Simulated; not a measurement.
# AlTlCl4 — Cl-37 NMR of the central transition

Cell: a computed structure from the Materials Project (it need not be an observed phase), taken as it stands.

Space group Pnma (No. 62); a = 10.8047, b = 7.0311, c = 9.3074 Å.

| site | Wyckoff | site symmetry | x | y | z |
| --- | --- | --- | --- | --- | --- |
| Al | 4c | .m. | 0.4353 | 0.2500 | 0.3139 |
| Tl | 4c | .m. | 0.6882 | 0.7500 | 0.1893 |
| Cl9 | 8d | 1 | 0.4256 | 0.4971 | 0.1788 |
| Cl10 | 4c | .m. | 0.2783 | 0.2500 | 0.4536 |
| Cl16 | 4c | .m. | 0.8928 | 0.7500 | 0.9269 |

One atom of each set is listed.

All values are calculated (DFT, r2SCAN, plane waves and PAW, scalar-relativistic, 500 eV cutoff, Γ-centred 3×4×3 k-points, Fermi–Dirac smearing 0.02 eV), not measured.

Cl-37 has I = 3/2 and Q = -63.93 mb (Pyykkö 2018); at 35.2 T its Larmor frequency is ν₀ = 122.4 MHz. Only the quadrupole interaction is simulated: positions count from each site's isotropic chemical shift, and shift anisotropy, dipolar and J coupling are left out.

Question: Simulate the second-order pattern (static powder, Gaussian broadening 20 kHz) of site Cl10 (1 Al at 2.14 Å; also 1 Tl at 3.34 Å).

Answer: The calculation gives C_Q = -16.6 MHz and η = 0.16, so ν_Q = 8.30 MHz and the centre of gravity lies at -464 ppm (-56.8 kHz).

offset (kHz), height and a bar:
```
   -237.7          1 
   -225.6         11 ###
   -213.5         40 ############
   -201.4         62 ##################
   -189.3         71 #####################
   -177.2         82 #########################
   -165.1        100 ##############################
   -153.0        100 ##############################
   -140.9         81 ########################
   -128.8         69 #####################
   -116.6         63 ###################
   -104.5         59 #################
    -92.4         56 #################
    -80.3         53 ################
    -68.2         52 ###############
    -56.1         51 ###############
    -44.0         50 ###############
    -31.9         50 ###############
    -19.8         49 ###############
     -7.7         48 ##############
      4.4         43 #############
     16.5         40 ############
     28.6         42 ############
     40.7         45 #############
     52.8         49 ###############
     64.9         56 #################
     77.0         70 #####################
     89.1         92 ############################
    101.2         88 ##########################
    113.3         48 ##############
    125.4         12 ###
    137.5          1
```

At Cl10 V_zz points along its bond to Al (within 2°).

Hardware: 1 thread of Arm Neoverse N1 (aarch64; 8 cores open to the job, memory cap 2.5 GiB, no GPU), a shared host with a load of 0.3 a core. Wall time 5.4 min, CPU time 5.4 min, peak memory 2.4 GiB.
